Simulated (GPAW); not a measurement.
**Si: relaxation of cell and atoms with revPBE+D3(BJ)**

Si:

```
Si
1.0
     0.00000    2.72185    2.72185
     2.72185    0.00000    2.72185
     2.72185    2.72185    0.00000
Si
2
Direct
  0.50000 0.50000 0.50000
  0.75000 0.75000 0.75000
```

```yaml
Program: GPAW 26.7.0
Task: relaxation of cell and atoms
Functional: revPBE
Dispersion: D3(BJ)
Potentials_or_basis: the program's PAW data sets (release 1.2.1) made for this functional
Cutoff: 600 eV
Basis: pw
k_mesh: 8 × 8 × 8
Occupations: fermi-dirac, width 0.05 eV
Spin: no spin polarisation
Maxiter: 150
Optimizer: BFGS
Fmax: 0.02 eV/Å
Max_steps: 60
Convergence: density=1e-05 forces=0.0001
```

* Relaxed volume: 19.67 Å³/atom
* Relaxed cell: a = 3.818 Å, b = 3.818 Å, c = 3.818 Å, α = 60.00°, β = 60.00°, γ = 60.00°
* Space group after relaxing (to 0.05 Å): Fd-3m (No. 227)
* Energy gained by relaxing: 3.2 meV/atom
* Ionic steps: 3
* Pressure after relaxing: 0.1 GPa
* Band gap on the k mesh: 0.62 eV, indirect (least direct gap 2.57 eV)
* Dispersion energy per atom: -0.626 eV

The path:
```csv
step,energy change (eV),largest force (eV/Å),pressure (GPa),volume (Å³)
1,0.0000,0.0000,-2.09,40.33
2,-0.0026,0.0000,-1.62,40.10
3,-0.0063,0.0000,0.08,39.35
```

Final structure:
```yaml
crystal:
  lattice:
    - [0.00000, 2.69956, 2.69956]
    - [2.69956, 0.00000, 2.69956]
    - [2.69956, 2.69956, 0.00000]
  atoms:
    - { symbol: Si, position: [0.50000, 0.50000, 0.50000] }
    - { symbol: Si, position: [0.75000, 0.75000, 0.75000] }
```

Levels at points of the mesh, in eV from the valence-band top:
```tsv
k point	band 2	band 3	band 4	band 5	band 6	band 7
(0.00, 0.00, 0.00)	0.00	0.00	0.00	2.57	2.57	2.57
(0.50, 0.50, 0.00)	-7.87	-2.91	-2.91	0.71	0.71	10.30
(0.50, 0.50, 0.50)	-7.05	-1.22	-1.22	1.65	3.33	3.33
```

Run time: 21 s on 1 thread of Arm Neoverse V2, on a shared host, peak memory 0.17 GiB.

Caveat: the real-space grid changes only in steps as the cell moves. A k mesh can miss the band edges.
